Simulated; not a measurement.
# Zr5Al4: further runs on the relaxed cell

One table from this session's results is given with a row withheld; the runs are named, their logs left out.

Program: an electronic-structure code. Level of theory: DFT PBE, scalar-relativistic, plane waves, PAW. These are calculated values, not measurements.

1 further run of the same task is left out (set aside as unsound or not needed).

## The structure to begin with

The structure is hexagonal, space group P6_3/mcm (No. 193). The conventional cell has a = 8.460 Å, b = 8.460 Å, c = 5.793 Å, α = 90.00°, β = 90.00°, γ = 120.00°. Around Zr (site symmetry m2m) lie 7 Al at 2.85 to 2.97 Å. Around Zr (site symmetry 32) lie 2 Zr at 2.90 Å and 6 Al at 3.04 Å. Al (site symmetry m2m) is surrounded by 9 Zr at 2.85 to 3.04 Å. Al (site symmetry -3m) has 6 Zr at 2.85 Å and 2 Al at 2.90 Å as nearest neighbours.

As a file:

```
CELL_PARAMETERS angstrom
8.45952 0.00000 0.00000
-4.22976 7.32616 0.00000
0.00000 0.00000 5.79307
ATOMIC_POSITIONS crystal
Zr 0.29008 0.29008 0.75000
Zr 0.00000 0.70992 0.75000
Zr 0.00000 0.29008 0.25000
Zr 0.70992 0.00000 0.75000
Zr 0.33333 0.66667 0.50000
Zr 0.70992 0.70992 0.25000
Zr 0.29008 0.00000 0.25000
Zr 0.66667 0.33333 0.50000
Zr 0.66667 0.33333 0.00000
Zr 0.33333 0.66667 0.00000
Al 0.00000 0.63006 0.25000
Al 0.36994 0.36994 0.25000
Al 0.63006 0.00000 0.25000
Al 0.00000 0.00000 0.00000
Al 0.36994 0.00000 0.75000
Al 0.63006 0.63006 0.75000
Al 0.00000 0.00000 0.50000
Al 0.00000 0.36994 0.75000
```

It goes back to an entry of the Materials Project, which need not be the stable form.

It is the result of an earlier relaxation at this level (volume 19.95 Å³/atom; gap on the mesh: none (metal)).

Set-up of the first run:

File input.yaml:

```yaml
crystal:
  lattice:
    - [8.4595218427, 0.0, 0.0]
    - [-4.2297609213, 7.3261608197, 0.0]
    - [0.0, 0.0, 5.7930674808]
  atoms:
    - { symbol: Zr, position: [0.2900771157, 0.2900771157, 0.75] }
    - { symbol: Zr, position: [0.0, 0.7099228843, 0.75] }
    - { symbol: Zr, position: [0.0, 0.2900771157, 0.25] }
    - { symbol: Zr, position: [0.7099228843, 0.0, 0.75] }
    - { symbol: Zr, position: [0.3333333333, 0.6666666667, 0.5] }
    - { symbol: Zr, position: [0.7099228843, 0.7099228843, 0.25] }
    - { symbol: Zr, position: [0.2900771157, 0.0, 0.25] }
    - { symbol: Zr, position: [0.6666666667, 0.3333333333, 0.5] }
    - { symbol: Zr, position: [0.6666666667, 0.3333333333, 0.0] }
    - { symbol: Zr, position: [0.3333333333, 0.6666666667, 0.0] }
    - { symbol: Al, position: [0.0, 0.6300574729, 0.25] }
    - { symbol: Al, position: [0.3699425271, 0.3699425271, 0.25] }
    - { symbol: Al, position: [0.6300574729, 0.0, 0.25] }
    - { symbol: Al, position: [0.0, 0.0, 0.0] }
    - { symbol: Al, position: [0.3699425271, 0.0, 0.75] }
    - { symbol: Al, position: [0.6300574729, 0.6300574729, 0.75] }
    - { symbol: Al, position: [0.0, 0.0, 0.5] }
    - { symbol: Al, position: [0.0, 0.3699425271, 0.75] }
basis:
  ecutwfc: 420
kpoints:
  mp_grid: { grid: [6, 6, 6] }
hamiltonian:
  xc: pbesol
scf:
  occupations: { method: gaussian, width: 0.1 }
output:
  forces: true
  stress: true
  eigenvalues: true
relax:
  adjacent_minimum: "off"
  f_tol: 0.005
  max_steps: 50
  cell: { stress_tol: 0.05 }
```

Launch:

```sh
$ dft run input.yaml --threads 8 --pin off --max-ram 22528MiB --backend cpu --events-out ev --progress --plain --runs-dir out
```

Among the steps run: The cell under PBEsol; Relaxing with PBE+D3(BJ); Relaxing with LDA; The cell under r2SCAN.

One table of the session follows, with a row left open; its other results are not shown here.

It belongs to the step «One structure, several functionals». 

| functional | a (Å) | b (Å) | c (Å) | volume (Å³/atom) |
| --- | --- | --- | --- | --- |
| PBE | 8.460 | 8.460 | 5.793 | 19.95 |
| PBEsol | ? | ? | ? | ? |
| PBE+D3(BJ) | 8.360 | 8.360 | 5.716 | 19.22 |
| LDA | 8.314 | 8.314 | 5.672 | 18.86 |
| r2SCAN | 8.441 | 8.441 | 5.793 | 19.86 |

**Question.** Estimate the row for PBEsol.

The run gave: a (Å): 8.380; b (Å): 8.380; c (Å): 5.726; volume (Å³/atom): 19.35. In the column «a (Å)» it lies between PBE+D3(BJ) (8.360) and r2SCAN (8.441).

Wall time of the runs with 18 atoms in the input, where recorded: PBE cell relaxation, 58 s; PBE+D3(BJ) cell relaxation, 69 s; PBEsol cell relaxation, 69 s; LDA cell relaxation, 74 s; r2SCAN cell relaxation, 75 s. They ran on 8 threads of Arm Neoverse V1. The times give a sense of scale, and aren't a controlled comparison. The hosts were shared with other jobs. The program was a development build.
